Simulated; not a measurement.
# CaF2: symmetry broken, then relaxed

Method: DFT PBE, scalar-relativistic, plane waves, PAW. Cutoff 420 eV, Γ-centred 6×6×6 k-points, Gaussian smearing of 0.05 eV. No spin polarisation. Energies are free energies at this smearing, counted from the undisturbed cell; pressure is positive in compression.

The undisturbed cell (relaxed at this level):

```yaml
crystal:
  lattice:
    - [0.00000, -2.75522, -2.75522]
    - [-2.75522, 0.00000, -2.75522]
    - [2.75522, 2.75522, -5.51044]
  atoms:
    - { symbol: Ca, position: [0.00000, 0.00000, 0.00000] }
    - { symbol: Ca, position: [0.50000, 0.50000, 0.50000] }
    - { symbol: F, position: [0.12500, 0.12500, 0.62500] }
    - { symbol: F, position: [0.62500, 0.62500, 0.12500] }
    - { symbol: F, position: [0.37500, 0.37500, 0.87500] }
    - { symbol: F, position: [0.87500, 0.87500, 0.37500] }
```

The atoms are displaced (Å, in the unstrained cell):

```csv
atom,ux,uy,uz
Ca1,0.052,-0.037,0.107
Ca2,0.045,0.131,-0.113
F3,-0.143,0.233,-0.034
F4,-0.040,-0.121,-0.131
F5,-0.032,-0.107,-0.056
F6,0.117,-0.098,0.227
```

The cell is strained by (-0.0224, 0.0089, -0.0032, -0.0085, -0.0214, -0.0147) (xx, yy, zz, yz, xz, xy; engineering shear). Cell and atoms are then relaxed.

Question: Does the relaxation return to the undisturbed structure?

Answer: Yes (up to a choice of domain or origin): same space group and volume, and an energy 0.0 meV/atom from it. The disturbance itself cost 136.9 meV/atom. The final space group reads Fm-3m (tolerance 0.05 Å) and the volume changes by 0.01 %.

Final structure:

```yaml
crystal:
  lattice:
    - [0.00225, -2.75496, -2.75484]
    - [-2.75383, 0.00149, -2.75413]
    - [2.75662, 2.75557, -5.51252]
  atoms:
    - { symbol: Ca, position: [0.00000, 0.99999, 0.99999] }
    - { symbol: Ca, position: [0.50000, 0.49998, 0.50001] }
    - { symbol: F, position: [0.12492, 0.12499, 0.62502] }
    - { symbol: F, position: [0.62491, 0.62498, 0.12502] }
    - { symbol: F, position: [0.37508, 0.37503, 0.87499] }
    - { symbol: F, position: [0.87511, 0.87503, 0.37497] }
```

The relaxation, step by step (energy from the first step; small jumps at an unchanged geometry come where the plane waves are selected anew for the new cell):

```tsv
step	ΔE (meV/atom)	largest force component (eV/Å)	pressure (GPa)
1	0.0	1.515	5.67
2	-107.1	0.619	1.88
3	-135.5	0.009	-0.21
4	-135.6	0.001	-0.03
5	-136.8	0.001	0.14
6	-136.8	0.001	0.01
7	-136.9	0.001	0.02
```

Frames along the relaxation (Å, eV/Å):

```xyz
6
Lattice="0.050 -2.768 -2.735 -2.664 0.032 -2.717 2.732 2.783 -5.534" Properties=species:S:1:pos:R:3:forces:R:3 pbc="T T T" step=1
Ca    0.050   -0.039    0.107   -0.024    0.112   -1.515
Ca    0.104    0.155   -5.606   -1.240   -0.562    1.355
F     1.239    1.633   -4.174    1.010   -1.263   -0.044
F    -1.329   -1.483   -4.229    0.562    0.588    1.504
F     1.381    1.301   -6.941    0.103    0.751    0.068
F    -1.150   -1.451   -6.620   -0.409    0.375   -1.369
6
Lattice="0.029 -2.761 -2.728 -2.711 0.029 -2.727 2.741 2.790 -5.513" Properties=species:S:1:pos:R:3:forces:R:3 pbc="T T T" step=2
Ca    0.073    0.035    0.061   -0.535   -0.427   -0.465
Ca    0.049    0.056   -5.549   -0.193    0.015    0.419
F     1.341    1.520   -4.147    0.227   -0.619    0.064
F    -1.366   -1.446   -4.118    0.428    0.525    0.413
F     1.325    1.351   -6.883    0.326    0.374   -0.048
F    -1.274   -1.374   -6.784   -0.253    0.131   -0.383
6
Lattice="0.006 -2.761 -2.753 -2.747 0.005 -2.753 2.749 2.763 -5.513" Properties=species:S:1:pos:R:3:forces:R:3 pbc="T T T" step=3
Ca    0.002    0.001    0.001   -0.009   -0.006   -0.005
Ca    0.004    0.004   -5.510   -0.004   -0.002    0.001
F     1.375    1.384   -4.134    0.005   -0.008    0.002
F    -1.369   -1.378   -4.129    0.003    0.008    0.000
F     1.376    1.383   -6.891    0.005    0.004    0.005
F    -1.368   -1.377   -6.885    0.000    0.005   -0.003
6
Lattice="0.008 -2.755 -2.753 -2.745 0.006 -2.750 2.756 2.758 -5.516" Properties=species:S:1:pos:R:3:forces:R:3 pbc="T T T" step=4
Ca    0.000    0.000    0.000   -0.001    0.000    0.000
Ca    0.010    0.004   -5.509    0.000    0.000   -0.001
F     1.381    1.381   -4.134    0.000    0.000    0.000
F    -1.365   -1.373   -4.128    0.000    0.000    0.000
F     1.385    1.381   -6.891    0.000    0.000    0.000
F    -1.361   -1.373   -6.884    0.000    0.000    0.000
6
Lattice="0.008 -2.755 -2.753 -2.745 0.006 -2.750 2.756 2.758 -5.516" Properties=species:S:1:pos:R:3:forces:R:3 pbc="T T T" step=5
Ca    0.000    0.000    0.000   -0.001    0.000    0.000
Ca    0.010    0.004   -5.509    0.000    0.000   -0.001
F     1.381    1.381   -4.134    0.000    0.000    0.000
F    -1.365   -1.373   -4.128    0.000    0.000    0.000
F     1.385    1.381   -6.891    0.000    0.000    0.000
F    -1.361   -1.373   -6.884    0.000    0.000    0.000
6
Lattice="0.002 -2.755 -2.755 -2.754 0.001 -2.754 2.757 2.756 -5.513" Properties=species:S:1:pos:R:3:forces:R:3 pbc="T T T" step=6
Ca    0.000    0.000    0.000    0.000    0.000   -0.001
Ca    0.003    0.001   -5.511   -0.001    0.000    0.000
F     1.379    1.378   -4.134    0.000    0.000    0.000
F    -1.375   -1.376   -4.132    0.000    0.000    0.000
F     1.380    1.378   -6.890    0.000    0.000    0.000
F    -1.374   -1.376   -6.888    0.000    0.001    0.000
6
Lattice="0.002 -2.755 -2.755 -2.754 0.001 -2.754 2.757 2.756 -5.513" Properties=species:S:1:pos:R:3:forces:R:3 pbc="T T T" step=7
Ca    0.000    0.000    0.000    0.000    0.000    0.000
Ca    0.003    0.001   -5.511   -0.001    0.000    0.000
F     1.379    1.378   -4.134    0.000    0.000    0.000
F    -1.375   -1.376   -4.132    0.000    0.000    0.000
F     1.380    1.378   -6.890    0.000    0.000    0.000
F    -1.374   -1.376   -6.888    0.000    0.001    0.000
```

Wall time of the runs with 6 atoms in the input, where recorded: PBE single point (2 runs), 5.5 to 23 s each; PBE cell relaxation, 3.4 min. They ran on one thread of Arm Neoverse V1. Launch command: `dft run input.yaml --threads 1 --pin off --max-ram 2560MiB --backend cpu --events-out ev --progress --plain --runs-dir out`. The times give a sense of scale, and aren't a controlled comparison. The hosts were shared, and the program was a development build.
